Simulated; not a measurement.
A run of the program is set up as follows.

Contents of input.yaml:

```yaml
crystal:
  lattice:
    - [0.0, 3.435, 3.435]
    - [3.435, 0.0, 3.435]
    - [3.435, 3.435, 0.0]
  atoms:
    - { symbol: Zr, position: [0.0, 0.0, 0.0] }
    - { symbol: Cu, position: [0.875, 0.375, 0.375] }
    - { symbol: Cu, position: [0.375, 0.375, 0.375] }
    - { symbol: Cu, position: [0.375, 0.375, 0.875] }
    - { symbol: Cu, position: [0.375, 0.875, 0.375] }
    - { symbol: Cu, position: [0.75, 0.75, 0.75] }
hamiltonian:
  xc: pbe
  pseudopotentials: { kind: paw }
kpoints:
  mp_grid: { grid: [7, 7, 7] }
scf:
  occupations: { method: fermi_dirac, width: 0.05 }
output:
  forces: true
  stress: true
  eigenvalues: true
```

Potentials or basis: built-in PAW.

Run with:

```sh
$ dft run input.yaml --threads 2 --pin off --max-ram 5120MiB --backend cpu --events-out ev --progress --plain --runs-dir out
```

Problem. Estimate the pressure.

Solution. 1.9 GPa.

Problem. Estimate the band gap on the k mesh.

Solution. None (metal or under the smearing width).

The PBE single point behind this (6 atoms in its input) took 1.6 s of wall time on 2 threads of AMD EPYC 9B45 (Zen 5), with a peak memory of 0.45 GiB. The host was shared, and the program was a development build.
